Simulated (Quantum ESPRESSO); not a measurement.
Cu3N:

```
CELL_PARAMETERS angstrom
3.80700 0.00000 0.00000
0.00000 3.80700 0.00000
0.00000 0.00000 3.80700
ATOMIC_POSITIONS crystal
Cu 0.00000 0.00000 0.50000
Cu 0.00000 0.50000 0.00000
Cu 0.50000 0.00000 0.00000
N 0.00000 0.00000 0.00000
```

Base run:

```yaml
Program: Quantum ESPRESSO 7.5
Functional: PBE
Potentials_or_basis: unnamed-code NC SR PBE
Cutoff: 1252 eV
Density_cutoff: 5007 eV
k_mesh: 4 × 4 × 4, shifted
Occupations: fermi-dirac, width 0.05 eV
Spin: no spin polarisation
```

Its results: pressure 1.8 GPa; electronic dielectric tensor (diagonal) 9.18.

The run is repeated on the same cell with these changes: functional from PBE to AM05. What comes out?

Pressure -4.7 GPa; electronic dielectric tensor (diagonal) 9.31.

AM05 binds more tightly than PBE, so the same cell stands under less pressure.

Caveats: the potentials were made for another functional, which shifts forces and pressure (some runs); the cell is more than 3 GPa from zero pressure, which shifts response properties (some runs).

Time and hardware: of two timed runs behind this (inputs of 4 atoms), the shorter needed 9.5 min of wall time and the longer 9.6 min, on one thread of Intel Xeon at 2.5 GHz (Skylake/Cascade Lake). The hosts were shared with other jobs, which can slow a run.
